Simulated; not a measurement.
**Ti2O3: field gradients at two levels of theory**

Cell: an entry of the Crystallography Open Database (COD) whose atoms were relaxed with PBE, the cell held.

```cif
data_Ti2O3
_symmetry_space_group_name_H-M 'R-3c:H'
_symmetry_Int_Tables_number 167
_cell_length_a 5.1490
_cell_length_b 5.1490
_cell_length_c 13.6420
_cell_angle_alpha 90.000
_cell_angle_beta 90.000
_cell_angle_gamma 120.000
loop_
_atom_site_label
_atom_site_type_symbol
_atom_site_symmetry_multiplicity
_atom_site_Wyckoff_symbol
_atom_site_fract_x
_atom_site_fract_y
_atom_site_fract_z
Ti Ti 12 c 0.0000 0.0000 0.3461
O O 18 e 0.6462 0.6667 0.9167
```

One atom of each set is listed; the run and its k-mesh use a cell of 10 atoms with edges of 5.43, 5.43, 5.43 Å.

First run. Method: Kohn–Sham DFT, PBE, plane waves and PAW, scalar-relativistic, collinear spin, 420 eV cutoff, Γ-centred 9×9×9 k-points, Fermi–Dirac smearing 0.05 eV. Start moments as typed (μB): 1 on each Ti, none on the rest.

```tsv
site	V_zz (10²¹ V/m²)	η
Ti	-1.87	0.00
O	-2.76	0.05
```

Second run. The same atoms and settings, except that the functional is PBEsol.

(1) Given the first result, estimate the second.

## Answers

(1) 

| site | V_zz | η | change of V_zz |
| --- | --- | --- | --- |
| Ti | -1.73 | 0.00 | +0.14 |
| O | -2.67 | 0.08 | +0.09 |

The largest change of V_zz is on Ti, from -1.87 to -1.73. In per cent, |V_zz| changes by -3 on O (all sites that start above 2).

The run finds no gap above 0.1 eV (a metal, or nearly one), so the gradients can move by 10 % or more with the k-mesh. Semilocal functionals can leave a metal where correlation in the d or f shell opens a gap in the real compound, and that would change the values at and beside Ti. The start moments die out, and the run ends without spin.
For the first run: At this cell the principal stresses reach 5 GPa in size with PBE, which can matter for small gradients.
For the second run: At this cell the PBEsol pressure is -6 GPa, so with PBEsol the cell would shrink if it were relaxed.

Of two timed runs behind this (inputs of 10 atoms), the shorter took 27 s of wall time and the longer 59 s, on 4 threads of Intel Xeon Platinum 8259CL (Skylake/Cascade Lake). Launch command: `dft run input.yaml --threads 4 --pin off --max-ram 8192MiB --backend cpu --events-out ev --progress --plain --runs-dir out`. The hosts were shared, and the program was a development build.
